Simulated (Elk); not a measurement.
## Si2Ni: Kohn–Sham core eigenvalues

```xyz
3
Lattice="0.0000 2.6975 2.6975 2.6975 0.0000 2.6975 2.6975 2.6975 0.0000" Properties=species:S:1:pos:R:3 pbc="T T T"
Si    1.3487    1.3487    1.3487
Si    4.0462    4.0462    4.0462
Ni    0.0000    0.0000    0.0000
```

Atom numbers follow the list: Si1, Si2, Ni3.

The conventional cell has a = 5.395 Å, b = 5.395 Å, c = 5.395 Å, α = 90.00°, β = 90.00°, γ = 90.00°. Si (atom 1) has 4 Ni at 2.34 Å as nearest neighbours. Around Ni (atom 3) lie 8 Si at 2.34 Å.

The cell comes from COD entry 9009024, which wasn't checked; take it as a given geometry. It is an old determination, and later ones may differ.

All numbers below come from DFT, PBE, all-electron APW+lo, Dirac cores, scalar-relativistic bands in Elk 11.2.3 with local patches.

Sampling and basis: a Γ-centred 11×11×11 k mesh, Fermi–Dirac smearing of 0.0272 eV, R·Kmax = 8 on the mean sphere radius, lmax = 10, spin-polarised from start moments Ni3 up (the moments died away, and the run ended non-magnetic); Elk's stock basis has no local orbital for empty d or f shells, so empty levels can lie too high; no run of a second program bears this one out, and levels, gaps and moments can depend on Elk's basis and start.

Levels are Kohn–Sham eigenvalues in eV below the Fermi level. Cores are solved by the Dirac equation on point nuclei, without Breit or QED terms; the bands are scalar-relativistic. These are initial-state values: measured binding energies are usually larger (except deep s levels of the heaviest atoms), while splittings and shifts carry over better.

Si1 (sphere radius 1.94 bohr, 11.58 e inside): 1s 1781.38, 2s 135.13, 2p1/2 91.60, 2p3/2 90.96
Ni3 (sphere radius 2.11 bohr, 26.92 e inside): 1s 8204.0, 2s 975.24, 2p1/2 849.83, 2p3/2 832.35, 3s 104.68

What are the spin–orbit splittings of the core shells of Si1?

2p 0.64 eV.

Time and hardware: the Elk run behind this (3 atoms in its input) took 6.5 min on one thread of Arm Neoverse V1. The command was `OMP_NUM_THREADS=1 elk`. The host was shared with other jobs, which can slow a run.
